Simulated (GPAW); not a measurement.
Set up this calculation in GPAW 26.7.0, as an ASE script.

| Property | Result |
| --- | --- |
| Task | single point |
| Functional | LDA |
| Potentials or basis | the program's PAW data sets (release 1.2.1) made for this functional |
| Cutoff | 600 eV |
| Basis | pw |
| k mesh | 6 × 6 × 5 |
| Occupations | fermi-dirac, width 0.05 eV |
| Spin | no spin polarisation |
| Maxiter | 120 |
| Convergence | default |

Crystal: PbO (Litharge).

```
Pb O
1.0
     3.99000    0.00000    0.00000
     0.00000    3.99000    0.00000
     0.00000    0.00000    5.01000
Pb O
2 2
Direct
  0.50000 0.00000 0.76000
  0.00000 0.50000 0.24000
  0.50000 0.50000 0.00000
  0.00000 0.00000 0.00000
```

One way to write it, as run:

run.py

```python
from ase import Atoms
from ase.dft.bandgap import bandgap
from ase.io import write
from ase.units import GPa
from gpaw import GPAW, PW

atoms = Atoms(['Pb', 'Pb', 'O', 'O'],
              cell=[[3.99, 0.0, 0.0],
                    [0.0, 3.99, 0.0],
                    [0.0, 0.0, 5.01]],
              scaled_positions=[[0.5, 0.0, 0.76],
                                [0.0, 0.5, 0.24],
                                [0.5, 0.5, 0.0],
                                [0.0, 0.0, 0.0]],
              pbc=True)

calc = GPAW(mode=PW(600),
            xc='LDA',
            kpts={'size': (6, 6, 5), 'gamma': True},
            occupations={'name': 'fermi-dirac', 'width': 0.05},
            nbands=33,
            maxiter=120,
            txt='gpaw.txt')
atoms.calc = calc
energy = atoms.get_potential_energy()
forces = atoms.get_forces()
stress = atoms.get_stress()
calc.write('gs.gpw')
write('result.traj', atoms)
print(f'Energy: {energy:.6f} eV')
print('Forces (eV/A):')
print(forces.round(4))
print('Stress (GPa):', (stress / GPa).round(3))
print('Fermi level:', round(calc.get_fermi_level(), 4), 'eV')
print(f'Gap: {bandgap(calc)[0]:.4f} eV, direct: {bandgap(calc, direct=True)[0]:.4f} eV')
```

Potentials or basis: the program's PAW data sets (release 1.2.1) made for this functional, pw.

The run is started by

```console
$ OMP_NUM_THREADS=1 python run.py
```

It gave:

The pressure is -6.6 GPa, the largest force is 0.668 eV/Å and the band gap on the k mesh is 1.10 eV, indirect (least direct gap 2.07 eV).

Caveat: the cutoff is short for stress and forces, so pressures can be off by a GPa or more; spin-orbit coupling is left out, which as a rule narrows the gap of such compounds by several tenths of an eV; an odd mesh through Γ misses points on the zone boundary, where band edges often lie.

It took 97 s on 1 thread of Intel(R) Xeon(R) Processor @ 2.50GHz (Skylake/Cascade Lake), on a shared host, peak memory 0.21 GiB.
